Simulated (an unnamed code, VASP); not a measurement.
**H4C in VASP and in the unnamed code**

```xyz
5
Lattice="-2.4789 2.4789 2.4789 2.4789 -2.4789 2.4789 2.4789 2.4789 -2.4789" Properties=species:S:1:pos:R:3 pbc="T T T"
H     1.8501    1.8501   -1.8501
H    -1.8501    1.8501    1.8501
H     1.8501   -1.8501    1.8501
H     0.6289    0.6289    0.6289
C    -0.1500    0.0000   -0.1500
```

Alike in both runs: task single point; functional PBEsol; k mesh 6 × 6 × 6; occupations gaussian, width 0.05 eV; no spin polarisation.

|  | VASP | unnamed code |
| --- | --- | --- |
| version | VASP 6.6.1 | unnamed code |
| potentials or method | VASP PAW PBE potentials, release 64 (H, C) | scalar-relativistic, plane waves, PAW |
| plane-wave cutoff (eV) | 520 | 420 |
| valence electrons in the cell | 8 | 8 |

|  | VASP | unnamed code | unnamed code less VASP |
| --- | --- | --- | --- |
| gap on the k mesh at the Fermi level (eV) | 6.19 | 6.19 | -0.001 |
| least direct gap on the mesh (eV) | 6.19 | 6.19 | -0.001 |
| pressure (GPa) | 3.3 | 3.4 | +0.07 |
| largest component of the traceless stress (GPa) | 9.48 | 9.48 | -0.003 |
| rms of the force components (eV/Å) | 4.106 | 4.117 | +0.0114 |

Atom by atom the forces differ by 0.017 eV/Å (rms over components). The functional is the same, so the differences come from potentials, cutoffs and numerics.

Caveats: the PAW data sets were made with another functional, which shifts forces and pressure a little (VASP). A k mesh can miss the band edges.
